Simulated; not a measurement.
Input and command of a calculation (plane waves; scalar-relativistic PAW potentials unless the input names others):

```yaml
crystal:
  lattice:
    - [-2.3919171958, -2.3919171958, 0.0]
    - [2.3919171958, -2.3919171958, 0.0]
    - [0.0, 0.0, 11.567668783]
  atoms:
    - { symbol: B, position: [0.5, 0.5, 0.1550820594] }
    - { symbol: B, position: [0.0, 0.0, 0.3618581385] }
    - { symbol: B, position: [0.5, 0.5, 0.5686342176] }
    - { symbol: B, position: [0.0, 0.0, 0.7754102968] }
    - { symbol: As, position: [0.5, 0.0, 0.2584700989] }
    - { symbol: As, position: [0.0, 0.5, 0.4652461781] }
    - { symbol: As, position: [0.5, 0.0, 0.6720222572] }
    - { symbol: As, position: [0.0, 0.5, 0.0516940198] }
basis:
  ecutwfc: 500
kpoints:
  mp_grid: { grid: [8, 8, 3] }
hamiltonian:
  xc: r2scan
scf:
  occupations: { method: gaussian, width: 0.05 }
  max_iter: 1
output:
  forces: true
  eigenvalues: true
  stress: true
```

```bash
dft run input.yaml --threads 2 --pin off --max-ram 5120MiB --backend cpu --events-out ev --progress --plain --runs-dir out
```

Abridged log:
```
Pseudopotentials: kind: paw
Pseudopotential: B, paw, valence charge 3, recommended cutoff 500 eV (meta_gga)
Pseudopotential: As, paw, valence charge 15, recommended cutoff 500 eV (meta_gga)
Functional definition: r2SCAN
Crystal: 8 atoms, lattice volume = 132.363 Å³
Basis set: ecut = 500 eV, 3363 PW (Γ), exchange–correlation on 100×100×360 points (64 copies of the dense FFT grid, shifted against one another)
Bands: 44, of which v1, the nominal top of the filled ones, is band 36 counted from 1 (35 counted from 0)
Symmetry: 4 space group operations
Space group: Pmm2 (ITA 25), of the structure as read, at distance tolerance 5.1e-5 Å
k-points: 50 of 192 (time reversal used)
Initial density: superposition of atomic densities (neutral atoms: chi_scale 0, normalization atom), corrected by the library's trained network
Initial wavefunctions: pseudopotential atomic-orbital guess
Functional: x = r2scan, c = r2scan; τ floored in thin density (d = 2e-4 eV/Å³)
SCF iter   1: F=—  HF=-20080.908960 eV  |F-HF|=—  |Δ(HF+E_count)|=         —  Δρ=6.34e-3  dr2=1.37e-1  dr2_τ=2.92e-1  ethr=1.77e-3  ⟨swp⟩=5.7  Hψ=19563  notcnv=0
```

Question: What should be changed?

Answer: The fault is too few SCF iterations (scf.max_iter: not typed → 1, the first being the value of the sound run). Setting it back cures it. The log, from which this was withheld above, says: «Error: did not converge after 1 iterations: tau_residual = 2.92e-1 (threshold 1.00e-7), under the density mixer `msr1`, which `scf.mixing.algorithm: auto` chose by the deck's other keys (type `scf.mixing.algorithm: msr1` to keep it); raise `scf.max_iter`, which need not help a stalled SCF, or adjust the mixing (`scf.mixing`) or, under a smearing, its width (`scf.occupations.width` …» The run stopped without converging. A reference run from the same start on usual settings converged with pressure -3.15 GPa, largest force 1.498 eV/Å, no gap on the mesh.

Time: 13 s on 2 threads of Arm Neoverse V2, on a shared host, peak memory 0.63 GiB.